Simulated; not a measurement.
Sensitivity of the gradients in In2O3 to the input

Cell: a COD entry whose atoms were relaxed with PBE, the cell held.

Space group Ia-3 (No. 206); a = 10.1200 Å.

```csv
site,Wyckoff,site symmetry,x,y,z
In1,8b,.-3.,0.2500,0.2500,0.2500
In5,24d,2..,0.9662,0.0000,0.2500
O,48e,1,0.1186,0.1089,0.3453
```

One atom of each set is listed; the run and its k-mesh use a cell of 40 atoms with edges of 8.76, 8.76, 8.76 Å.

Reference run. All values are calculated (DFT, PBE, plane waves and PAW, scalar-relativistic, 420 eV cutoff, Γ-centred 3×3×3 k-points, Fermi–Dirac smearing 0.02 eV), not measured.

Problem. The input is changed as follows: `scf.mixing.algorithm`: not typed → msr1; `scf.mixing.beta`: not typed → 0.9. What happens to V_zz (10²¹ V/m²) and η?

Solution. 

```tsv
site	V_zz reference	η reference	V_zz changed	η changed
In1	8.36	0.00	8.36	0.00
In5	5.28	0.96	5.28	0.96
O	-2.51	0.43	-2.51	0.43
```

All printed values agree. Mixing, solver and start steer the path to self-consistency, not the state that is reached here.

On the reference run: At this cell the PBE pressure is 8 GPa, so with PBE the cell would grow if it were relaxed. Without spin–orbit coupling (the program notes it for In) the gradients can shift by some per cent, and by up to a factor of two, as the program warns. The database positions were far from equilibrium, so the relaxed structure may not be the compound's real one.

Time and hardware: of two timed runs behind this (inputs of 40 atoms), the shorter took 72 s of wall time and the longer 5.1 min, on one thread of Intel Xeon Platinum 8259CL (Skylake/Cascade Lake). Launch command: `dft run input.yaml --threads 1 --pin off --max-ram 3072MiB --backend cpu --events-out ev --progress --plain --runs-dir out`. The hosts were shared with other jobs. The program was a development build.
